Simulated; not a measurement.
TaGa3:

```
Ta Ga
1.0
    -1.89500    1.89500    4.47000
     1.89500   -1.89500    4.47000
     1.89500    1.89500   -4.47000
Ta Ga
1 3
Direct
  0.00000 0.00000 0.00000
  0.25000 0.75000 0.50000
  0.75000 0.25000 0.50000
  0.50000 0.50000 0.00000
```

| Quantity | Value |
| --- | --- |
| Program | unnamed code |
| Task | relaxation of cell and atoms |
| Functional | RPBE |
| Potentials or basis | built-in PAW |
| Cutoff | 420 eV (not typed: the program's choice for these potentials) |
| k mesh | 10 × 10 × 10 |
| Occupations | fermi-dirac, width 0.05 eV |
| Spin | no spin polarisation |

At the start: volume 16.05 Å³/atom.

Task: How do energy, volume and symmetry change on relaxing?

Result: It ends after 5 steps and the volume is 16.43 Å³/atom (+2.4 %); space group I4/mmm (No. 139, to 0.05 Å).

Step by step:
| step | energy change (eV) | largest force (eV/Å) | volume (Å³) |
| --- | --- | --- | --- |
| 1 | 0.0000 | 0.0000 | 64.21 |
| 2 | -0.0365 | 0.0000 | 66.16 |
| 3 | -0.0414 | 0.0000 | 65.81 |
| 4 | -0.0415 | 0.0000 | 65.72 |
| 5 | -0.0422 | 0.0000 | 65.72 |

Final structure:
```xyz
4
Lattice="-1.9303 1.9303 4.4096 1.9303 -1.9303 4.4096 1.9303 1.9303 -4.4096" Properties=species:S:1:pos:R:3 pbc="T T T"
Ta    0.0000    0.0000    0.0000
Ga    1.9303    0.0000    2.2048
Ga    0.0000    1.9303    2.2048
Ga    0.0000    0.0000    4.4096
```

Caveat: the plane-wave basis is chosen anew once the cell has moved, so the energies of steps on either side of that aren't comparable; the PAW data sets come from PBE, with cores solved anew for the run's functional, which leaves a small shift of forces and pressure.

Time and hardware: the RPBE cell relaxation behind this (4 atoms in its input) took 29 s of wall time on 2 threads of Intel Xeon Platinum 8375C (Ice Lake), with a peak memory of 0.57 GiB. The command was `dft run input.yaml --threads 2 --pin off --max-ram 5632MiB --backend cpu --events-out ev --progress --plain --runs-dir out`. The host was shared, and the program was a development build.
